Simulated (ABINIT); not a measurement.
Set up this calculation in ABINIT 10.8.3 (patched build), as an ASE script.

| Quantity | Value |
| --- | --- |
| Task | single point |
| Functional | PBE |
| Potentials or basis | JTH PAW PBE v2.0 |
| Cutoff | 408 eV |
| k mesh | 12 × 12 × 12 |
| Occupations | fermi-dirac, width 0.05 eV |
| Spin | no spin polarisation |
| Fine-grid cutoff | 816.342 eV |
| Exchange and correlation inside the PAW spheres | full angular mesh (pawxcdev 0, this build's default; the released program takes 1) |

The structure of Al2Ru lies in Al2Ru.xyz:

```xyz
3
Lattice="-1.5604216200 1.5604216200 4.2218055900 1.5604216200 -1.5604216200 4.2218055900 1.5604216200 1.5604216200 -4.2218055900" Properties=species:S:1:pos:R:3 pbc="T T T"
Ru     0.0000000000      0.0000000000      0.0000000000
Al     0.0000000000      0.0000000000      2.8775641986
Al     0.0000000000      0.0000000000      5.5660469814
```

The cell comes from a database or a generator and needn't be the stable form of this composition.

The input as run:

run.py

```python
import json, os
import numpy as np
from ase.units import GPa
from ase.calculators.abinit import Abinit, AbinitProfile
from ase.io import read

atoms = read('Al2Ru.xyz')

profile = AbinitProfile(command='abinit', pp_paths=[os.path.abspath('pseudos')])
params = dict(
    pps='pawxml', xc='PBE',
    ecut=408.1708,
    pawecutdg=816.3416,
    kptopt=1,
    ngkpt=[12, 12, 12],
    nshiftk=1,
    shiftk=[0.0, 0.0, 0.0],
    ixc=11,
    nband=15,
    occopt=3,
    tsmear=0.05,
    nstep=100,
    tolvrs=1e-09,
    prtwf=0,
    prtden=0,
)

atoms.calc = Abinit(profile=profile, directory='run', **params)
energy = atoms.get_potential_energy()
forces = atoms.get_forces()
stress = atoms.get_stress()
print(f'energy {energy:.6f} eV')
print('forces (eV/A)')
print(np.round(forces, 5))
print('stress (GPa, Voigt, tension positive)', np.round(stress / GPa, 4))
json.dump(dict(energy=energy, forces=forces.tolist(), stress=stress.tolist(), cell=atoms.cell.tolist(), frac=atoms.get_scaled_positions(wrap=False).tolist()), open('results.json', 'w'))
```

Potentials or basis: JTH PAW PBE v2.0.

Command:

```bash
$ python run.py
```

It gave:

| Property | Result |
| --- | --- |
| Pressure | 4.1 GPa |
| Largest force | 0.067 eV/Å |
| Band gap on the k mesh | none (metal or under the smearing width) |
| Valence electrons inside the program's atomic spheres | Ru 13.78; Al 0.81 |

It took 84 s on 1 thread of Arm Neoverse V2, with other jobs on the host, peak memory 0.17 GiB.
